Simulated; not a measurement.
**Na$_{2}$HgO$_{2}$, a database entry at a rescaled volume**

```
Na O Hg
1.0
     0.00000    3.42709    0.00000
     3.42709    0.00000    0.00000
     1.71354    1.71354   -6.67745
Na O Hg
2 2 1
Direct
  0.32500 0.32500 0.35000
  0.67500 0.67500 0.65000
  0.14800 0.14800 0.70400
  0.85200 0.85200 0.29600
  0.00000 0.00000 0.00000
```

Level: r2SCAN, no spin polarisation; 500 eV; 8×8×8 Γ-centred mesh; fermi-dirac occupations (width 0.1 eV); the program, fixed geometry.

Problem. Is it stable against the elements?

Solution. -1.21 eV an atom against the elements' usual phases (free molecules for gases, crystals otherwise, with no correction for O₂ or N₂), so it is bound against them; other compounds may still compete. Relaxing would lower it.

Problem. Which element gives electrons and which takes them?

Solution. Bader charges in e: Na +0.87, Hg +0.66, O -1.20. In the mean Na gives up most and O takes most.

Problem. What does the stress say?

Solution. The pressure is -1.1 GPa (compression positive), so with the atoms held at these fractions the cell would first shrink.

Problem. What do density and ELF say about some of the short contacts?

Solution. O–Hg at 1.98 Å: least valence density 0.97 e/Å³ and ELF 0.29 there. Na–O at 2.36 Å: least valence density 0.12 e/Å³ and ELF 0.02 there, a closed-shell (ionic or weak) contact. Both are smooth PAW fields, read partly inside the augmentation spheres.

Problem. Is there a gap, and of what kind?

Solution. The gap is 2.14 eV, indirect (the least direct gap found is 2.21 eV).

Problem. Where is the largest force?

Solution. The largest is on Na1 (and as large on other atoms): 0.12 eV/Å, components (0.00, 0.00, -0.12). It makes 0° with the line to a nearest neighbour, O3 at 2.36 Å, pointing towards it.

Origin: a database entry at a rescaled volume. Caveats: no spin-orbit coupling, which can shift this gap by tenths of an eV.

Time and hardware: the run behind this (5 atoms in its input) took 56 s (wall time) on one thread (processor not recorded). The program was a development build.
